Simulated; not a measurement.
A calculation with the program of YSb (native input, Cartesian positions):

The input input.yaml:

```yaml
crystal:
  lattice:
    - [0.0, 3.095, 3.095]
    - [3.095, 0.0, 3.095]
    - [3.095, 3.095, 0.0]
  atoms:
    - { symbol: Sb, position_ang: [0.0, 0.0, 0.0] }
    - { symbol: "Y", position_ang: [3.095, 3.095, 3.095] }
hamiltonian:
  xc: { exchange: slater, correlation: vwn5 }
  pseudopotentials: { kind: paw, core: small }
magnetization:
  spin_polarized: true
kpoints:
  mp_grid: { grid: [8, 8, 8] }
scf:
  occupations: { method: gaussian, width: 0.05 }
  n_extra_bands: 6
output:
  forces: true
  stress: true
  eigenvalues: true
  dos: { projected: false, de: 0.05, nscf_kmesh: { grid: [12, 12, 12] } }
```

Potentials or basis: built-in PAW.

The run is started by

```sh
$ dft run input.yaml --threads 1 --pin off --max-ram 2560MiB --backend cpu --events-out ev --progress --plain --runs-dir out
```

Question: Write the same calculation in another form: native input, structure typed inline.

Answer: As run:

Contents of input.yaml:

```yaml
crystal:
  lattice:
    - [0.0, 3.095, 3.095]
    - [3.095, 0.0, 3.095]
    - [3.095, 3.095, 0.0]
  atoms:
    - { symbol: Sb, position: [0.0, 0.0, 0.0] }
    - { symbol: "Y", position: [0.5, 0.5, 0.5] }
hamiltonian:
  xc: { exchange: slater, correlation: vwn5 }
  pseudopotentials: { kind: paw, core: small }
magnetization:
  spin_polarized: true
kpoints:
  mp_grid: { grid: [8, 8, 8] }
scf:
  occupations: { method: gaussian, width: 0.05 }
  n_extra_bands: 6
output:
  forces: true
  stress: true
  eigenvalues: true
  dos: { projected: false, de: 0.05, nscf_kmesh: { grid: [12, 12, 12] } }
```

Potentials or basis: built-in PAW.

Command:

```bash
$ dft run input.yaml --threads 1 --pin off --max-ram 2560MiB --backend cpu --events-out ev --progress --plain --runs-dir out
```

Both were run:

|  | native input, Cartesian positions | native input, structure typed inline |
| --- | --- | --- |
| Pressure | -3.9 GPa | -3.9 GPa |
| Band gap on the k mesh | none (metal or under the smearing width) | none (metal or under the smearing width) |
| Net moment | 0.00 μB per cell | 0.00 μB per cell |
| Absolute moment | 0.00 μB per cell | 0.00 μB per cell |
| Density of states at the Fermi level | 0.26 states/eV per cell | 0.26 states/eV per cell |

Keys that steer only the numerical path or the files written may differ.

Caveat: the PAW data sets come from PBE, with cores solved anew for the run's functional, which leaves a small shift of forces and pressure.

Cost: two timed runs behind this (inputs of 2 atoms) took 3.6 s of wall time each, on one thread of Arm Neoverse V2. The hosts were shared, so the times are rough. The program was a development build.
